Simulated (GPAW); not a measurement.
The system is MnAu.

```
Au Mn
1.0
     6.41552    0.00000    0.00000
     0.00000    3.20776    0.00000
     0.00000    0.00000    3.20776
Au Mn
2 2
Direct
  0.00000 0.00000 0.00000
  0.50000 0.00000 0.00000
  0.25000 0.50000 0.50000
  0.75000 0.50000 0.50000
```

The cell comes from a database or a generator and needn't be the stable form of this composition.

Base run:

- Program: GPAW 26.7.0
- Functional: LDA
- Potentials or basis: the program's PAW data sets (release 1.2.1) made for this functional
- Cutoff: 600 eV
- Basis: pw
- k mesh: 4 × 8 × 8
- Occupations: fermi-dirac, width 0.05 eV
- Spin: collinear spin, ferromagnetic start
- Starting moments: [0.0, 0.0, 4.0, 4.0] μB

Its results: band gap on the k mesh none (metal or under the smearing width); pressure -10.7 GPa; net moment 7.88 μB per cell; site moments Au +0.06; Mn +3.65 μB.

Q: The run is repeated on the same cell with these changes: spin from collinear spin, ferromagnetic start to collinear spin, random start; moments at the start from [0.0, 0.0, 4.0, 4.0] to [0.0, 0.0, 3.61, -0.26]. What comes out?

A: Band gap on the k mesh none (metal or under the smearing width); pressure -10.9 GPa; net moment 0.00 μB per cell; site moments Au -0.00; Mn +3.71, -3.71 μB.

Caveats: with these Cu and Au data sets, volumes or pressures lay over 1.5 % or 2 GPa off other programs in two to four cells of ten.

Timing: of two timed runs behind this (LDA single point; inputs of 4 atoms), the shorter needed 2.9 min of wall time and the longer 4.9 min, on one thread of Arm Neoverse V2. The hosts were shared with other jobs.
